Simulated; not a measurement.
The system is GdNi.

```xyz
4
Lattice="1.8890 -5.1825 0.0000 1.8890 5.1825 0.0000 0.0000 0.0000 4.2210" Properties=species:S:1:pos:R:3 pbc="T T T"
Gd    1.8890    3.7314    3.1658
Gd    1.8890   -3.7314    1.0553
Ni    1.8890    0.7463    3.1658
Ni    1.8890   -0.7463    1.0553
```

| Item | Value |
| --- | --- |
| Program | unnamed code |
| Task | single point |
| Functional | PBEsol |
| Potentials or basis | built-in PAW |
| Cutoff | 420 eV (not typed: the program's choice for these potentials) |
| k mesh | 8 × 8 × 6 |
| Occupations | fermi-dirac, width 0.05 eV |
| Spin | collinear spin, ferromagnetic start |
| Starting moments | [7.0, 7.0, 1.0, 1.0] μB |

On this cell: pressure -4.5 GPa; largest force 0.236 eV/Å; net moment 14.42 μB per cell; site moments Gd +6.99; Ni -0.03 μB; band gap on the k mesh none (metal or under the smearing width).

The same run follows on a disturbed copy (atoms moved at random, drawn with an rms of 0.05 Å):

```xyz
4
Lattice="1.8890 -5.1825 0.0000 1.8890 5.1825 0.0000 0.0000 0.0000 4.2210" Properties=species:S:1:pos:R:3 pbc="T T T"
Gd    1.8740    3.7043    3.1371
Gd    1.9087   -3.7529    1.0794
Ni    1.8812    0.7241    3.1830
Ni    1.8149   -0.7338    0.9972
```

Q: What does the disturbed cell give?

A: The energy (extrapolated to zero smearing) moves by +4.3 meV/atom; pressure -4.3 GPa; largest force 0.304 eV/Å; net moment 14.43 μB per cell; site moments Gd +6.99, +6.97; Ni -0.03 μB; band gap on the k mesh none (metal or under the smearing width).

Forces in eV/Å, atoms in the order of the input:
```
Gd  -0.030  0.282  0.077
Gd  -0.176 -0.203 -0.143
Ni  -0.001 -0.082 -0.115
Ni   0.207  0.002  0.182
```

Stress tensor (GPa, compression positive):
```
-3.95 -0.10 -0.02
-0.10 -4.35 -0.09
-0.02 -0.09 -4.64
```

Caveats: spin-orbit coupling is left out, which moves the levels of the heavy elements; without U or exact exchange the f levels are misplaced, which can close gaps and shift moments and volumes; the PAW data sets come from PBE, with cores solved anew for the run's functional, which leaves a small shift of forces and pressure.

Timing: of two timed runs behind this (PBEsol single point; inputs of 4 atoms), the shorter took 42 s of wall time and the longer 3 min, on 2 threads of Arm Neoverse V1. Launch command: `dft run input.yaml --threads 2 --pin off --max-ram 5632MiB --backend cpu --events-out ev --progress --plain --runs-dir out`. The hosts were shared, and the program was a development build.
